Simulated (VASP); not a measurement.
Runs of VASP 6.6.1 on ScS. It takes space group Fm-3m (No. 225, cubic). Conventional cell: a = 5.166 Å, b = 5.166 Å, c = 5.166 Å, α = 90.00°, β = 90.00°, γ = 90.00°. Sc (site symmetry m-3m) has 6 S at 2.58 Å as nearest neighbours. S (site symmetry m-3m) has 6 Sc at 2.58 Å as nearest neighbours. 

```csv
task,level,potentials or basis,U,cell,cutoff (eV),smearing,optimiser,LDAUTYPE,hund's J,other keys,gap on the mesh (eV),pressure (GPa)
single point,LDA,"VASP PAW LDA potentials, release 64 (Sc_sv_GW, S_GW)",-,as given,550,gaussian 0.02 eV,-,-,-,-,none,(a)
single point,SCAN+MBD-FI,"VASP PAW PBE potentials, release 64 (Sc_sv, S)",-,as given,520,gaussian 0.1 eV,-,-,-,ISMEAR = 0; SIGMA = 0.1; AMIX = 0.05,none,-0.2
relaxation of cell and atoms,revTPSS+D4,"VASP PAW PBE potentials, release 64 (Sc_sv, S)",-,relaxed,600,fermi-dirac 0.02 eV,BFGS,-,-,-,none,0.0
band structure,LDA+U,"VASP PAW LDA potentials, release 64 (Sc_sv, S)","Sc d U = 4 eV, J = 1.0 eV",cell strained at random at fixed volume,520,gaussian 0.05 eV,-,2,1,-,-,1.3
```

Alike in all rows: no spin polarisation; k mesh 9 × 9 × 9.

Problem. Fill in the values left out.

Solution. (a) -4.8.

Caveats: the PAW data sets were made with another functional, which shifts forces and pressure a little (some runs); pairwise dispersion overbinds metals, which lowers pressure and volume (some runs); U without spin polarisation on a metal has little footing (some runs).

A gap of «none» marks a metal or a gap under the smearing width.

Runs at the PBE level aren't shown here.

Timing: 4 timed runs behind this (inputs of 2 atoms) took 65 s to 8.7 min of wall time each, on one MPI rank of Intel Xeon Platinum 8559C (Emerald Rapids). Of these: LDA single point, 65 s; LDA+U band structure, 3.3 min; revTPSS+D4 cell relaxation, 8.7 min. This isn't a like-for-like benchmark. The hosts were shared with other jobs.
